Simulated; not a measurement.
A plane-wave DFT run (scalar-relativistic PAW potentials unless the input names others): input and command.

```yaml
crystal:
  lattice:
    - [-1.6402581772, 1.6402581772, 1.6402581772]
    - [1.6402581772, -1.6402581772, 1.6402581772]
    - [1.6402581772, 1.6402581772, -1.6402581772]
  atoms:
    - { symbol: Ta, position: [0.0, 0.0, 0.0] }
basis:
  ecutwfc: 420
kpoints:
  mp_grid: { grid: [18, 18, 18] }
hamiltonian:
  xc: PBE-sol
scf:
  occupations: { method: gaussian, width: 0.1 }
  max_iter: 50
output:
  forces: true
  eigenvalues: true
  stress: true
```

```bash
dft run input.yaml --threads 1 --pin off --max-ram 2560MiB --backend cpu --events-out ev --progress --plain --runs-dir out
```

Q: Will this input run?

A: The program refuses it, because of an unknown functional (hamiltonian.xc: "pbesol" → "PBE-sol"; the functional meant is spelt pbesol). With the sound run's settings it is accepted.

Abridged log:
```
Error: YAML parse error: error: line 13 column 7: hamiltonian.xc: unknown variant `PBE-sol`, expected one of `lda`, `lda-pw`, `pw92`, `pbe`, `pbesol`, `rpbe`, `revpbe`, `blyp`, `pbe0`, `revpbe0`, `b3lyp`, `b3lyp5`, `hse06`, `wpbeh`, `hiss`, `lc_wpbe`, `cam_b3lyp`, `hf`, `r2scan`, `r2scanh`, `r2scan0`, `r2scan50`
  --> <input>:13:7
   |
11 |   mp_grid: { grid: [18, 18, 18] }
12 | hamiltonian:
13 |   xc: PBE-sol
   |       ^ hamiltonian.xc: unknown variant `PBE-sol`, expected one of `lda`, `lda-pw`, `pw92`, `pbe`, `pbesol`, `rpbe`, `revpbe`, `blyp`, `pbe0`, `revpbe0`, `b3lyp`, `b3lyp5`, `hse06`, `wpbeh`, `hiss`, `lc_wpbe`, `cam_b3lyp`, `hf`, `r2scan`, `r2scanh`, `r2scan0`, `r2scan50`
14 | scf:
15 |   occupations: { method: gaussian, width: 0.1 }
   |
```